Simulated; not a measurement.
**AlGaP2: Na interstitial**

Aim: make a Na interstitial in a supercell of 32 atoms of AlGaP2, relax it, in the charges +1, 0, and find its formation energy, moment and surroundings.

Method: DFT PBE, scalar-relativistic, plane waves, PAW.

3 further runs of the same task are left out: 1 that didn't finish, 2 set aside as unsound or not needed.

### 1 The system as given

The structure is tetragonal, space group P-4m2 (No. 115). Conventional cell: a = 3.896 Å, b = 3.896 Å, c = 5.502 Å, α = 90.00°, β = 90.00°, γ = 90.00°. Around Al (site symmetry -4m2) lie 4 P at 2.38 Å. Ga (site symmetry -4m2) has 4 P at 2.39 Å in its first shell of neighbours. Around P (site symmetry 2mm) lie 2 Al at 2.38 Å and 2 Ga at 2.39 Å.

As a file:

```cif
data_structure
_symmetry_space_group_name_H-M 'P-4m2'
_symmetry_Int_Tables_number 115
_cell_length_a 3.8961
_cell_length_b 3.8961
_cell_length_c 5.5020
_cell_angle_alpha 90.000
_cell_angle_beta 90.000
_cell_angle_gamma 90.000
_cell_volume 83.52
loop_
_atom_site_label
_atom_site_type_symbol
_atom_site_symmetry_multiplicity
_atom_site_Wyckoff_symbol
_atom_site_fract_x
_atom_site_fract_y
_atom_site_fract_z
_atom_site_occupancy
Al1 Al 1 c 0.50000 0.50000 0.50000 1
Ga1 Ga 1 a 0.00000 0.00000 0.00000 1
P1 P 2 g 0.00000 0.50000 0.25116 1
```

It goes back to an entry of the Materials Project, which need not be the stable form.

This cell was relaxed beforehand with the same method: volume 20.88 Å³/atom, gap on the mesh 1.67 eV.

The host's static dielectric tensor, from an earlier linear-response run, has a mean of 11.60.

The perfect supercell (rows 0 -2 1; 0 2 1; -2 0 -1 in vectors of this cell) was computed beforehand with the same settings: E(σ→0) = -46671.9188 eV for 32 atoms, gap 2.32 eV on its own mesh.

### 2 Making the defect

The extra atom is put at (0.750, 0.000, 0.750) of the supercell, the middle of a void of radius 2.39 Å. A small random displacement (spread 0.06 Å) lets the symmetry of the site break. Its neighbours are 4 P at 2.39 Å, 2 Al at 2.75 Å, 4 Ga at 2.75 Å.

### 3 Relaxing the defect, charge 0

File input.yaml:

```yaml
crystal:
  lattice:
    - [0.0, -7.7921502988, 5.5019999418]
    - [0.0, 7.7921502988, 5.5019999418]
    - [-7.7921502988, 0.0, -5.5019999418]
  atoms:
    - { symbol: Al, position: [0.5, 0.25, 0.25] }
    - { symbol: Al, position: [0.25, 0.5, 0.25] }
    - { symbol: Al, position: [0.75, 0.0, 0.25] }
    - { symbol: Al, position: [0.0, 0.75, 0.25] }
    - { symbol: Al, position: [0.75, 0.5, 0.75] }
    - { symbol: Al, position: [1.0087101264, 0.2497814134, 0.7535684271], spin: 0.091 }
    - { symbol: Al, position: [0.5049409971, 0.7576485928, 0.7474135115], spin: 0.091 }
    - { symbol: Al, position: [0.25, 0.0, 0.75] }
    - { symbol: Ga, position: [0.490203606, -0.0135985047, 0.4868956858], spin: 0.091 }
    - { symbol: Ga, position: [0.25, 0.25, 0.5] }
    - { symbol: Ga, position: [0.7499393146, 0.7625042004, 0.4998998867], spin: 0.091 }
    - { symbol: Ga, position: [0.0, 0.5, 0.5] }
    - { symbol: Ga, position: [0.7492493979, 0.2418165292, 0.9979391446], spin: 0.091 }
    - { symbol: Ga, position: [0.999370019, 0.9987394522, 0.9987071166], spin: 0.091 }
    - { symbol: Ga, position: [0.5, 0.5, 1.0] }
    - { symbol: Ga, position: [0.25, 0.75, 1.0] }
    - { symbol: P, position: [0.2505782759, 0.0005782759, 0.0] }
    - { symbol: P, position: [-0.0164124808, 0.2418010245, -0.0053425279], spin: 0.091 }
    - { symbol: P, position: [0.5005782759, 0.7505782759, 0.0] }
    - { symbol: P, position: [0.7505782759, 0.5005782759, 0.0] }
    - { symbol: P, position: [0.5005782759, 0.2505782759, 0.5] }
    - { symbol: P, position: [0.7454884055, 0.0095972334, 0.4974290816], spin: 0.091 }
    - { symbol: P, position: [0.2505782759, 0.5005782759, 0.5] }
    - { symbol: P, position: [0.0005782759, 0.7505782759, 0.5] }
    - { symbol: P, position: [0.7494217241, 0.2494217241, 0.25] }
    - { symbol: P, position: [0.4994217241, 0.4994217241, 0.25] }
    - { symbol: P, position: [0.9994217241, 0.9994217241, 0.25] }
    - { symbol: P, position: [0.2494217241, 0.7494217241, 0.25] }
    - { symbol: P, position: [0.9994217241, 0.4994217241, 0.75] }
    - { symbol: P, position: [0.2494217241, 0.2494217241, 0.75] }
    - { symbol: P, position: [0.7635545423, 0.7648742541, 0.7659025318], spin: 0.091 }
    - { symbol: P, position: [0.4847041059, 0.9936323474, 0.7433543286], spin: 0.091 }
    - { symbol: Na, position: [0.7630304751, 0.0071738131, 0.7608233045], spin: 0.091 }
  host:
    lattice:
      - [3.8960751494, 0.0, 0.0]
      - [0.0, 3.8960751494, 0.0]
      - [0.0, 0.0, 5.5019999418]
    atoms:
      - { symbol: Al, position: [0.5, 0.5, 0.5] }
      - { symbol: Ga, position: [0.0, 0.0, 0.0] }
      - { symbol: P, position: [0.0, 0.5, 0.2511565517] }
      - { symbol: P, position: [0.5, 0.0, 0.7488434483] }
basis:
  ecutwfc: 420
  xc_grid: 2
kpoints:
  mp_grid: { grid: [2, 2, 2], shift: [0.5, 0.5, 0.5] }
hamiltonian:
  xc: pbe
scf:
  occupations: { method: gaussian, width: 0.01 }
output:
  forces: true
  stress: false
  eigenvalues: true
  populations: true
  charged_corrections:
    defect_position: [0.75, 0.0, 0.75]
    epsilon: [[11.5754, 0.0, 0.0], [0.0, 11.5754, 0.0], [0.0, 0.0, 11.6347]]
  write_density: true
  write_potential: true
  elf: true
  volumetric_format: npy
magnetization:
  spin_polarized: true
relax:
  adjacent_minimum: "off"
  f_tol: 0.025
  max_steps: 45
```

Launch:

```
$ dft run input.yaml --threads 4 --pin off --max-ram 10240MiB --backend cpu --events-out ev --progress --plain --runs-dir out
```

The session goes on with these runs: charge state +1.

Before running it: what results should come out? Wanted: formation energy, neutral; moment, neutral; nearest atoms after relaxation, one image of each, neutral.

As calculated:

| quantity | value |
| --- | --- |
| formation energy, neutral | 2.02 eV |
| moment, neutral | 0.50 μB |
| nearest atoms after relaxation, one image of each, neutral | 4 P at 2.49 Å, 4 Ga at 2.84 Å, 2 Al at 2.85 Å |
| level (+1/0) above the valence top | 1.53 eV |

**Reading.** The neutral defect costs 2.02 eV against the elements. The neutral defect changes the cell's moment by 0.50 μB (a fraction, from partly filled bands of the small cell). Spin was allowed in some charges only (not in +1): their moments are zero by construction, and levels between the two kinds of run can be off. Among the charges computed the stable one is +1 at the valence top, changing to 0 at 1.53 eV, in a gap of 1.63 eV. Levels are placed in the host's Kohn-Sham gap, which is usually too small at this level and squeezes them. With 32 host sites the defect feels its images, so energies are good to tenths of an eV at best. Other minima may exist. Where the defect's electrons or holes spill into a band, band filling in so small a cell adds more.

A log calls its force constants unconverged on the k mesh, so modes and the static dielectric constant formed from them are rough.

Cost: 5 of the runs behind this took 7.1 s to 2.1 min of wall time each (median 30 s), on 4 threads of various Arm Neoverse and Intel Xeon processors. Of these: PBE single point (32 atoms), 7.1 s; PBE phonon run, 65 s; PBE relaxation (2 runs, 33 atoms), 30 s to 2.1 min each. The times give a sense of scale, and aren't a controlled comparison. The machines were shared with other jobs. The program was a development build.
